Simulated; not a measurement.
AlRh: energy from the work of forces and stress

```
CELL_PARAMETERS angstrom
2.97732 0.00000 0.00000
0.00000 2.97732 0.00000
0.00000 0.00000 2.97732
ATOMIC_POSITIONS crystal
Al 0.00000 0.00000 0.00000
Rh 0.50000 0.50000 0.50000
```

Computed with DFT PBE, scalar-relativistic, plane waves, PAW.

Plane waves to 420 eV, a k mesh through Γ of 14×14×14 on the computed 2-atom cell and Gaussian smearing (0.10 eV); no spin polarisation.

At the start the stress (GPa, compression positive, xx yy zz yz xz xy) is 4.88 4.88 4.88 0.00 0.00 0.00 and all forces are under 0.005 eV/Å. Each variant moves atoms by u and then strains the cell by ε, so an atom ends at (r + u)(1 + ε); shears are tensor components, each standing twice in ε. The starting volume is 26.39 Å³.

Variant 1: strain (xx yy zz yz xz xy, %) 3.92 3.92 3.92 0.00 0.00 0.00. There the stress is -14.51 -14.51 -14.51 0.00 0.00 0.00 GPa.

Variant 2: strain (xx yy zz yz xz xy, %) -1.39 -1.39 -1.39 0.00 0.00 0.00. There the stress is 14.88 14.88 14.88 0.00 0.00 0.00 GPa.

Variant 3: strain (xx yy zz yz xz xy, %) 0.20 0.20 0.20 0.00 0.00 0.00. There the stress is 3.57 3.57 3.57 0.00 0.00 0.00 GPa.

Variant 4: strain (xx yy zz yz xz xy, %) -2.48 -2.48 -2.48 0.00 0.00 0.00. There the stress is 24.21 24.21 24.21 0.00 0.00 0.00 GPa.

Question: Estimate each change of free energy from forces and stresses by the trapezoid rule along the path (r + tu)(1 + tε), t from 0 to 1, and compare with the computed change.

Answer: The derivative of the energy along the path is −F·u(1 + tε) for the atoms and −V σ(1 + tε)⁻¹ : ε for the cell, with F, σ and V taken at t (σ positive in compression; 1 eV/Å³ = 160.2 GPa). Averaging t = 0 and t = 1 gives, in meV per atom:
| variant | work on atoms | work on cell | sum | computed |
| --- | --- | --- | --- | --- |
| 1 | 0.0 | 52.3 | 52.3 | 59.4 |
| 2 | 0.0 | 33.2 | 33.2 | 32.8 |
| 3 | 0.0 | -2.1 | -2.1 | -2.1 |
| 4 | 0.0 | 85.5 | 85.5 | 83.1 |

The rule is exact for a quadratic energy surface and overshoots a term ct³ by c/2, so the difference between the last two columns measures the net anharmonic part along the path (terms of opposite sign can cancel, and the finite basis adds a little): 0 to 12 % here.

Cost: 5 timed runs behind this (PBE single point; inputs of 2 atoms) needed 1.8 to 2.8 s of wall time each (median 1.8 s), on one thread (processor not recorded). The program was a development build.
